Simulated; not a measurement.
A plane-wave DFT run (scalar-relativistic PAW potentials unless the input names others): input and command.

```yaml
crystal:
  lattice:
    - [-1.544003143, 1.544003143, 1.544003143]
    - [1.544003143, -1.544003143, 1.544003143]
    - [1.544003143, 1.544003143, -1.544003143]
  atoms:
    - { symbol: Ti, position: [0.0, 0.0, 0.0] }
basis:
  ecutwfc: 420
kpoints:
  mp_grid: { grid: [20, 20, 20] }
hamiltonian:
  xc: lda
scf:
  occupations: { method: fermi_dirac, width: 0.15 }
  max_iter: 60
output:
  forces: true
  eigenvalues: true
  stress: true
magnetization:
  spin_polarized: true
  initial_magnetization: 7
```

```bash
dft run input.yaml --threads 1 --pin off --max-ram 3072MiB --backend cpu --events-out ev --progress --plain --runs-dir out
```

Abridged log:
```
Warning: where an SCF of this run starts from atoms to list the orders of its open shells, Ti (site 0, from 0) starts with 2.00 μB on its 3d shell, in the place of the 7.00 μB that the deck gives it: its open shells can hold no more by Hund's first rule. To start from spheres of the given moment, type scf.initial_density.shell_occupations: []
Basis set: ecut = 420 eV, 321 PW (Γ)
Bands: 14, of which v1, the nominal top of the filled ones, is band 6 counted from 1 (5 counted from 0)
Symmetry: 48 space group operations
k-points: 256 of 8000
SCF iter   1: F=—  HF=-2384.180944 eV  |F-HF|=—  |Δ(HF+E_count)|=         —  Δρ=3.07e-1 (↑2.47e-1 ↓3.07e-1) dr2=7.45e-1  dr2_m=1.03e1  M=7.000 μB ∫|m|=7.000 μB  β_m=0.30  ethr=3.10e-3  ⟨swp⟩=4.8  Hψ=31733  notcnv=0
Mixer restart at iter 1: flushing history
SCF iter   2: F=—  HF=-2450.209361 eV  |F-HF|=—  |Δ(HF+E_count)|=         —  Δρ=1.46e-1 (↑1.42e-1 ↓1.46e-1) dr2=2.15e-2  dr2_m=2.78e0  M=1.297 μB ∫|m|=1.297 μB  β_m=0.30  ethr=3.10e-3  ⟨swp⟩=2.4  Hψ=16375  notcnv=0  defer=768
Mixer restart at iter 2: flushing history
SCF iter   3: F=—  HF=-2450.183084 eV  |F-HF|=—  |Δ(HF+E_count)|=   2.63e-2  Δρ=1.10e-1 (↑1.09e-1 ↓1.10e-1) dr2=9.63e-3  dr2_m=1.62e0  M=1.117 μB ∫|m|=1.117 μB  β_m=0.65  ethr=1.79e-4  ⟨swp⟩=2.5  Hψ=11395  notcnv=0  defer=768
SCF iter   4: F=—  HF=-2450.244023 eV  |F-HF|=—  |Δ(HF+E_count)|=   6.09e-2  Δρ=1.66e-2 (↑1.36e-2 ↓1.66e-2) dr2=5.91e-3  dr2_m=2.97e-2  M=0.277 μB ∫|m|=0.277 μB  β_m=0.76  ethr=8.03e-5  ⟨swp⟩=2.3  Hψ=13339  notcnv=0  defer=768
SCF iter   5: F=—  HF=-2450.245369 eV  |F-HF|=—  |Δ(HF+E_count)|=   1.35e-3  Δρ=5.71e-3 (↑5.71e-3 ↓4.74e-3) dr2=1.86e-3  dr2_m=3.09e-3  M=0.118 μB ∫|m|=0.118 μB  β_m=0.82  ethr=4.93e-5  ⟨swp⟩=2.1  Hψ=13047  notcnv=0  defer=768
SCF iter   6: F=—  HF=-2450.246988 eV  |F-HF|=—  |Δ(HF+E_count)|=   1.62e-3  Δρ=2.03e-3 (↑2.03e-3 ↓1.98e-3) dr2=9.16e-4  dr2_m=2.83e-4  M=0.045 μB ∫|m|=0.045 μB  β_m=0.76  ethr=1.55e-5  ⟨swp⟩=2.0  Hψ=12969  notcnv=0  defer=765
SCF iter   7: F=—  HF=-2450.247014 eV  |F-HF|=—  |Δ(HF+E_count)|=   2.62e-5  Δρ=4.61e-4 (↑4.61e-4 ↓4.20e-4) dr2=3.28e-6  dr2_m=2.55e-5  M=0.014 μB ∫|m|=0.014 μB  β_m=0.88  ethr=7.63e-6  ⟨swp⟩=2.5  Hψ=10618  notcnv=0  defer=765
SCF iter   8: F=—  HF=-2450.247052 eV  |F-HF|=—  |Δ(HF+E_count)|=   3.79e-5  Δρ=9.19e-5 (↑7.62e-5 ↓9.19e-5) dr2=5.22e-8  dr2_m=9.44e-7  M=0.001 μB ∫|m|=0.001 μB  β_m=0.89  ethr=2.73e-8  ⟨swp⟩=2.4  Hψ=9924  notcnv=0  defer=765
SCF iter   9: F=—  HF=-2450.247052 eV  |F-HF|=—  |Δ(HF+E_count)|=   1.83e-8  Δρ=1.92e-6 (↑1.87e-6 ↓1.92e-6) dr2=1.85e-10  dr2_m=4.19e-10  M= 0.000 μB ∫|m|=0.000 μB  β_m=0.94  ethr=4.35e-10  ⟨swp⟩=2.5  Hψ=10551  notcnv=0  defer=765
SCF iter  10: F=—  HF=-2450.247052 eV  |F-HF|=—  |Δ(HF+E_count)|=   3.09e-9  Δρ=1.54e-6 (↑6.50e-7 ↓1.54e-6) dr2=3.30e-10  dr2_m=1.14e-10  M= 0.000 μB ∫|m|=0.000 μB  β_m=0.97  ethr=1.54e-12  ⟨swp⟩=2.3  Hψ=10007  notcnv=0  defer=765
SCF iter  11: F=-2450.247052 eV  HF=-2450.247052 eV  |F-HF|=9.09e-13  |Δ(HF+E_count)|=  2.23e-11  Δρ=1.23e-7 (↑7.73e-8 ↓1.23e-7) dr2=8.89e-13  dr2_m=1.17e-12  M= 0.000 μB ∫|m|=0.000 μB  ethr=1.54e-12  ⟨swp⟩=3.0  Hψ=25642  notcnv=0
SCF 1 converged in 11 iterations: F = -2450.247052 eV  dr2 = 8.89e-13
the search or the solves at the SCF's close seem to have found levels that the self-consistency loop had missed (the run counts 1). By its estimate they hold under 1e-12 electrons; where the run keeps them, the occupations were computed again with them
WARN: the starting moments were not kept: the SCF closed with an absolute magnetisation of 3.7e-6 μB, where they sum to 7 μB in size (1 site). That is at most 0.1 of that sum. Measured as dr2_m measures the in/out step, that magnetisation stands 4.3e-12 eV from none, at or under the dr2_threshold of 1.0e-7 eV: it is no larger than a step whose dr2_m would equal this threshold. The system may hold no moment; this SCF shows only that its start led to no more than that. To try another start: raise the starting moments (crystal.atoms[].spin, magnetization.per_species, magnetization.initial_magneti ...
SCF converged after 11 iterations
Magnetization:  0.0000 μB (6.0000 up, 6.0000 down)
Absolute magnetization: 0.0000 μB (∫|ρ↑−ρ↓|, with the PAW one-centre terms)
Spin contamination: 0.0000 ħ² per cell (⟨S²⟩ above its minimum at these occupations)
Per-site moments (μB) at R_I (Å): [(-2.65656528e-6, 1.10314540)]
Free energy (F): -2450.247052 eV
Harris-Foulkes:  -2450.247052 eV  (|F-HF|=9.09e-13)
Internal energy: -2450.111790 eV  (E = F + TS)
E sigma→0 (E₀):  -2450.179421 eV
Entropy (-TS):   -0.135261 eV (-135.261 meV/atom)
Fermi energy:    15.556988 eV
--- Forces (eV/Å), atoms counted from 1 ---
  atom   1  Ti     0.00000000     0.00000000     0.00000000
--- Stress (GPa, compression-positive) ---
       10.999915       0.000000       0.000000
        0.000000      10.999915       0.000000
        0.000000       0.000000      10.999915
  P = ⅓ Tr σ = 10.9999 GPa (109.999 kbar)
```

Apart from outputs, empty bands and the relaxation, which only the reference makes, the input differs from a reference run on usual settings in magnetization: not typed → {"spin_polarized": true, "initial_magnetization": 7}; scf.max_iter: not typed → 60. The reference, at the same geometry, ended its own course with pressure 11.00 GPa, largest force 0.000 eV/Å, no gap on the mesh. This run converged in 11 SCF iterations with an energy at zero smearing within 0.01 meV/atom of the reference's, pressure 11.00 GPa, largest force 0.000 eV/Å, no gap on the mesh.

It took 3.8 s on 1 thread of AMD EPYC 9R45 96-Core Processor (Zen 5), with other jobs on the host, peak memory 0.42 GiB.